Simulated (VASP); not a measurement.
A run of VASP 6.6.1 is set up as follows.

The input INCAR:

```
SYSTEM = TlBr
PREC = Accurate ; ENCUT = 520
EDIFF = 1E-6 ; ISMEAR = 0
SIGMA = 0.05 ; LREAL = .False.
LASPH = .True. ; NELM = 80
ALGO = Fast ; ISIF = 2
LWAVE = .False. ; LCHARG = .False.
NBANDS = 28
```

File KPOINTS:

```
regular mesh
0
Gamma
  6 6 4
  0 0 0
```

POSCAR

```
TlBr
1.0
    0.0000000000     -3.2120505860     -3.2120505860
    0.0000000000      3.2120505860     -3.2120505860
    6.4241011720      0.0000000000      0.0000000000
Tl Br
2 2
Direct
    0.5834317531      0.4880811781      0.5000000000
   -0.0834317531      0.0119188219      0.0000000000
    0.4001883714      0.5142588041      0.0000000000
    1.0998116286     -0.0142588041      0.5000000000
```

Potentials or basis: VASP PAW LDA potentials, release 64 (Tl_d, Br).

The run is started by

```console
$ cat potpaw_LDA.64/Tl_d/POTCAR potpaw_LDA.64/Br/POTCAR > POTCAR
$ mpirun -np 1 vasp_std > vasp.out
```

Question: What does it give for the pressure?

Answer: -0.7 GPa.

Question: Predict the band gap on the k mesh.

Answer: 1.52 eV, indirect (least direct gap 1.60 eV).

Stress tensor (GPa, compression positive):
```
-1.51  0.00  0.00
 0.00 -0.26 -0.32
 0.00 -0.32 -0.34
```

Caveat: spin-orbit coupling is left out, which as a rule narrows the gap of such compounds by several tenths of an eV. A k mesh can miss the band edges.

Cost: the LDA single point behind this (4 atoms in its input) took 66 s on one MPI rank of Intel Xeon 6975P-C (Granite Rapids). The host was shared with other jobs.
